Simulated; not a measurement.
# BaO under changes of volume

One of the cells (20.797 Å³/atom); the others are scaled copies at fixed shape and fractional positions:

```xyz
2
Lattice="0.0000 2.7500 2.7500 2.7500 0.0000 2.7500 2.7500 2.7500 0.0000" Properties=species:S:1:pos:R:3 pbc="T T T"
Ba    0.0000    0.0000    0.0000
O     2.7500    2.7500    2.7500
```

- Program: an electronic-structure code
- Functional: PBE0
- Potentials or basis: built-in PAW
- Cutoff: 420 eV (not typed: the program's choice for these potentials)
- k mesh: 6 × 6 × 6
- Occupations: fermi-dirac, width 0.05 eV
- Spin: no spin polarisation

```tsv
volume (Å³/atom)	energy over the lowest point (meV/atom)	pressure (GPa)	gap on the mesh (eV)
19.549	33.16	7.1	3.72
19.965	17.46	5.0	3.81
20.381	7.01	3.1	3.89
20.797	1.45	1.3	3.97
21.213	0.00	-0.2	4.04
21.629	?	?	?
22.045	8.23	-2.9	4.16
```

Question: What does the run at 21.629 Å³/atom give?

Answer: Energy over the lowest point 2.41 meV/atom; pressure -1.6 GPa; gap on the mesh 4.10 eV.

Worked out: A Birch-Murnaghan fit of order 3 (a polynomial in V^(-2/3)) to the other rows has its minimum at 21.15 Å³/atom with B0 = V·E''(V) = 76 GPa and B' = 4.7. It gives 2.43 meV/atom at 21.629 Å³/atom, against the run's 2.41, and -dE/dV = -1.6 GPa, against -1.6. A parabola through the other rows of the gap, of slope 3.16 eV per unit of ln V (its deformation potential) there, gives 4.10 eV, against the run's 4.10.

Energies are extrapolated to zero smearing.

Caveats: spin-orbit coupling is left out, which moves the levels of the heavy elements; the PAW data sets come from PBE, with cores solved anew for the run's functional, which leaves a small shift of forces and pressure; the thresholds are loose for stress.

A mesh can miss the band edges.

Cost: 7 timed runs behind this (PBE0 single point; inputs of 2 atoms) took 15 to 28 s of wall time each (median 17 s), on one NVIDIA H100 GPU, with 2 threads of AMD EPYC 7R13 (Zen 3). The hosts were shared with other jobs. The program was a development build.
